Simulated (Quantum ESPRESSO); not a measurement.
# LaS under changes of volume

One of the cells (25.077 Å³/atom); the others are scaled copies at fixed shape and fractional positions:

```xyz
2
Lattice="0.0000 2.9270 2.9270 2.9270 0.0000 2.9270 2.9270 2.9270 0.0000" Properties=species:S:1:pos:R:3 pbc="T T T"
La    0.0000    0.0000    0.0000
S     2.9270    2.9270    2.9270
```

| Item | Value |
| --- | --- |
| Program | Quantum ESPRESSO 7.5 |
| Functional | r2SCAN |
| Potentials or basis | SG15 PBE 1.2 |
| Cutoff | 952 eV |
| Density cutoff | 3810 eV |
| k mesh | 6 × 6 × 6 |
| Occupations | fermi-dirac, width 0.05 eV |
| Spin | no spin polarisation |

| volume (Å³/atom) | energy over the lowest point (meV/atom) | pressure (GPa) |
| --- | --- | --- |
| 23.572 | 45.16 | 8.0 |
| 24.074 | 23.92 | 5.6 |
| 24.575 | 9.78 | 3.4 |
| 25.077 | 2.02 | 1.5 |
| 25.578 | 0.00 | -0.2 |
| 26.080 | 3.13 | -1.8 |
| 26.581 | ? | ? |

What does the run at 26.581 Å³/atom give?

Energy over the lowest point 10.88 meV/atom; pressure -3.2 GPa.

Worked out: A Birch-Murnaghan fit of order 3 (a polynomial in V^(-2/3)) to the other rows has its minimum at 25.52 Å³/atom with B0 = V·E''(V) = 85 GPa and B' = 4.4. It gives 10.90 meV/atom at 26.581 Å³/atom, against the run's 10.88, and -dE/dV = -3.2 GPa, against -3.2.

Energies are extrapolated to zero smearing.

Caveats: the potentials were made for another functional, which shifts forces and pressure.

Cost: 7 timed runs behind this (r2SCAN single point; inputs of 2 atoms) needed 4.1 to 4.5 min of wall time each (median 4.3 min), on 2 MPI ranks of Arm Neoverse V2. Launch command: `OMP_NUM_THREADS=1 mpirun -n 2 pw.x -nk 2 -in pw.in > pw.out`. The hosts were shared, so the times are rough.
